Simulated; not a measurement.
## What DFT gives for Nb5Cu4Si4

```
Si Cu Nb
1.0
     0.00000    0.00000    3.61670
     5.11847   -5.11847    1.80835
     5.11847    5.11847   -1.80835
Si Cu Nb
4 4 5
Direct
  0.24810 0.19230 0.68850
  0.44040 0.31150 0.19230
  0.75190 0.80770 0.31150
  0.55960 0.68850 0.80770
  0.39695 0.68469 0.47859
  0.08164 0.52141 0.68469
  0.60305 0.31531 0.52141
  0.91836 0.47859 0.31531
  0.12863 0.06713 0.32439
  0.19576 0.67561 0.06713
  0.87137 0.93287 0.67561
  0.80424 0.32439 0.93287
  0.50000 0.00000 0.00000
```

The numbers come from plane-wave PAW DFT: PBE, no spin polarisation, 420 eV, 6×6×6 Γ-centred k points, fermi-dirac occupations (width 0.1 eV). Nothing was relaxed.

Formation energy: -0.51 eV an atom against the elements' usual phases (free molecules for gases, crystals otherwise, with no correction for O₂ or N₂), so it is bound against them; other compounds may still compete. Relaxing would lower it.
Charges: Bader charges in e: Nb +0.60 to +0.87, Cu -0.26, Si -0.76. In the mean Nb gives up most and Si takes most.
Electronic structure: It is a metal, with about 4.1 states/eV a cell as the mean within 0.25 eV of the Fermi level, mostly Nb d (72 %).
Stress: The pressure is -0.3 GPa (compression positive), so with the atoms held at these fractions the cell is close to zero pressure.

Origin: a database entry at a rescaled volume. Caveats: the k mesh is coarse if the cell is a metal.

Cost: the run behind this (13 atoms in its input) took 2.1 min on one thread (processor not recorded). The program was a development build.
